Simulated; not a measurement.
SrZn2N2:

```
CELL_PARAMETERS angstrom
3.57324 0.00000 0.00000
-1.78662 3.09451 0.00000
0.00000 0.00000 6.27883
ATOMIC_POSITIONS crystal
Sr 0.00000 0.00000 0.50000
Zn 0.33333 0.66667 0.87089
Zn 0.66667 0.33333 0.12911
N 0.33333 0.66667 0.22535
N 0.66667 0.33333 0.77465
```

The cell comes from a database or a generator and needn't be the stable form of this composition.

- Program: an electronic-structure code
- Task: single point
- Functional: PBE
- Potentials or basis: built-in PAW
- Cutoff: 420 eV (not typed: the program's choice for these potentials)
- k mesh: 9 × 9 × 5
- Occupations: fermi-dirac, width 0.05 eV
- Spin: no spin polarisation

On this cell: pressure -0.7 GPa; largest force 0.015 eV/Å; band gap on the k mesh 0.44 eV, direct.

The same run follows on a disturbed copy (atoms moved at random, drawn with an rms of 0.05 Å):

```xyz
5
Lattice="3.5732 0.0000 0.0000 -1.7866 3.0945 0.0000 0.0000 0.0000 6.2788" Properties=species:S:1:pos:R:3 pbc="T T T"
Sr    0.0082    0.0721    3.2032
Zn    0.0038    2.0399    5.5074
Zn    1.7494    1.0290    0.8380
N    -0.0104    2.0687    1.4091
N     1.8086    1.0493    4.8632
```

What does the disturbed cell give?

The energy moves by +4.6 meV/atom; pressure -0.4 GPa; largest force 0.346 eV/Å; band gap on the k mesh 0.44 eV, direct.

Forces in eV/Å, atoms in the order of the input:
```
Sr  -0.022 -0.240 -0.248
Zn  -0.017  0.205 -0.017
Zn   0.192  0.020  0.082
N   -0.048  0.050  0.093
N   -0.105 -0.035  0.090
```

Stress tensor (GPa, compression positive):
```
-0.42 -0.14  0.07
-0.14 -0.55  0.12
 0.07  0.12 -0.30
```

Caveats: odd divisions of the mesh miss points on the zone boundary, where band edges often lie, so the gap on the mesh can be too wide.

Of two timed runs behind this (PBE single point; inputs of 5 atoms), the shorter took 3.3 s of wall time and the longer 16 s, on 2 threads of Arm Neoverse V2. Launch command: `dft run input.yaml --threads 2 --pin off --max-ram 5120MiB --backend cpu --events-out ev --progress --plain --runs-dir out`. The hosts were shared with other jobs. The program was a development build.
